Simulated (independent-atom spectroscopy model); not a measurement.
**Photoelectron survey of CsS**

Material: CsS, density 3.115 g/cm³ (from a cell in the Crystallography Open Database). Simulated survey. Each area is atoms × Dirac-Hartree-Slater cross section × dipole angular factor (unpolarised light) × TPP-2M mean free path, with flat transmission and tabulated elemental binding energies, so there are no chemical shifts. The TPP-2M gap parameter is set to 0, which shortens the paths if the solid is an insulator. Listed are full shells bound by more than 14 eV, with kinetic energy above 150 eV and area above 1 % of the strongest (a doublet is listed only if both partners pass the cuts on binding and kinetic energy, and then whole if its stronger partner passes 1 %); Auger lines and the 2s levels of N, O and F are left out, and shallow levels are bands in real solids.

Conditions: photon energy 1253.6 eV, 60° between source and analyser.

Peaks as binding energy (eV) (assignment, relative intensity): 22.7 (Cs 5s, 1.4), 77.5 (Cs 4d5/2, 23.9), 79.8 (Cs 4d3/2, 16.5), 161.3 (Cs 4p3/2, 16.9), 162.5 (S 2p3/2, 8.9), 163.6 (S 2p1/2, 4.5), 172.4 (Cs 4p1/2, 8.1), 230.9 (S 2s, 9.9), 232.3 (Cs 4s, 6.8), 726.6 (Cs 3d5/2, 100.0), 740.5 (Cs 3d3/2, 67.3), 1003.0 (Cs 3p3/2, 24.3), 1071.0 (Cs 3p1/2, 8.9).

Q: How do the shares of the listed intensity compare with the atomic fractions?

A: Cs: 92.2 % of the intensity, 50.0 % of the atoms; S: 7.8 % of the intensity, 50.0 % of the atoms. Subshell cross sections and mean free paths differ from peak to peak.
